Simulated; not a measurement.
MgSi:

```xyz
4
Lattice="5.3304 -1.4828 0.0000 5.3304 1.4828 0.0000 -1.6527 0.0000 4.4806" Properties=species:S:1:pos:R:3 pbc="T T T"
Si    3.4431    0.0000    0.7096
Si    5.5650    0.0000    3.7710
Mg    0.6088    0.0000    1.4071
Mg    8.3993    0.0000    3.0735
```

The cell comes from a database or a generator and needn't be the stable form of this composition.

Base run:

| Property | Result |
| --- | --- |
| Program | unnamed code |
| Functional | PBEsol |
| Potentials or basis | all-electron LAPW, scalar-relativistic |
| Cutoff | 147 eV |
| Density cutoff | 588 eV |
| Basis error allowed | 0.002 eV/atom |
| k mesh | 9 × 9 × 6 |
| Occupations | fermi-dirac, width 0.05 eV |
| Spin | no spin polarisation |

Its results: pressure -1.0 GPa; largest force 0.177 eV/Å.

Task: The run is repeated on the same cell with these changes: k mesh from 9 × 9 × 6 to 5 × 5 × 4; occupations from fermi-dirac, width 0.05 eV to fermi-dirac, width 0.03 eV. What comes out?

Result: Pressure -0.5 GPa; largest force 0.665 eV/Å.

Caveats: some runs use coarse meshes; the k mesh is thin for a metal, which can move the energy by tens of meV per atom (some runs).

Not every run made on this cell is shown here.

Wall-clock times with 4 atoms in the input: PBEsol single point, 3.5 s on 2 threads of Arm Neoverse V2; PBEsol band structure, 15 s on 2 threads of Arm Neoverse V1. The times give a sense of scale, and aren't a controlled comparison. The hosts were shared with other jobs. The program was a development build.
